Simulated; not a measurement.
The system is Cu2O (Cuprite).

```
Cu O
1.0
     4.26000    0.00000    0.00000
     0.00000    4.26000    0.00000
     0.00000    0.00000    4.26000
Cu O
4 2
Cartesian
  3.1950 1.0650 3.1950
  3.1950 3.1950 1.0650
  1.0650 3.1950 3.1950
  1.0650 1.0650 1.0650
  2.1300 2.1300 2.1300
  0.0000 0.0000 0.0000
```

```yaml
Program: an electronic-structure code
Task: relaxation of cell and atoms
Functional: revPBE
Potentials_or_basis: built-in PAW
Cutoff: "420 eV (not typed: the program's choice for these potentials)"
k_mesh: 6 × 6 × 6
Occupations: fermi-dirac, width 0.05 eV
Spin: no spin polarisation
```

At the start: volume 12.88 Å³/atom.

Where does the relaxation end?

It ends after 7 steps and the volume is 13.61 Å³/atom (+5.6 %); space group Pn-3m (No. 224, to 0.05 Å).

Step by step:
| step | energy change (eV) | largest force (eV/Å) | volume (Å³) |
| --- | --- | --- | --- |
| 1 | 0.0000 | 0.0000 | 77.31 |
| 2 | -0.0524 | 0.0000 | 79.20 |
| 3 | -0.0708 | 0.0000 | 81.33 |
| 4 | -0.0705 | 0.0000 | 81.51 |
| 5 | -0.0827 | 0.0000 | 81.51 |
| 6 | -0.0825 | 0.0000 | 81.68 |
| 7 | -0.0829 | 0.0000 | 81.68 |

Final structure:
```xyz
6
Lattice="4.3388 0.0000 0.0000 0.0000 4.3388 0.0000 0.0000 0.0000 4.3388" Properties=species:S:1:pos:R:3 pbc="T T T"
Cu    3.2541    1.0847    3.2541
Cu    3.2541    3.2541    1.0847
Cu    1.0847    3.2541    3.2541
Cu    1.0847    1.0847    1.0847
O     2.1694    2.1694    2.1694
O     0.0000    0.0000    0.0000
```

Caveat: the plane-wave basis is chosen anew once the cell has moved, so the energies of steps on either side of that aren't comparable; the pressure holds a Pulay correction of +0.4 GPa for the finite cutoff; the run has no spin polarisation; the PAW data sets come from PBE, with cores solved anew for the run's functional, which leaves a small shift of forces and pressure.

Run time: the revPBE cell relaxation behind this (6 atoms in its input) took 30 s of wall time on 2 threads of Intel Xeon at 2.5 GHz (Skylake/Cascade Lake), with a peak memory of 0.43 GiB. Command: `dft run input.yaml --threads 2 --pin off --max-ram 5632MiB --backend cpu --events-out ev --progress --plain --runs-dir out`. The host was shared, and the program was a development build.
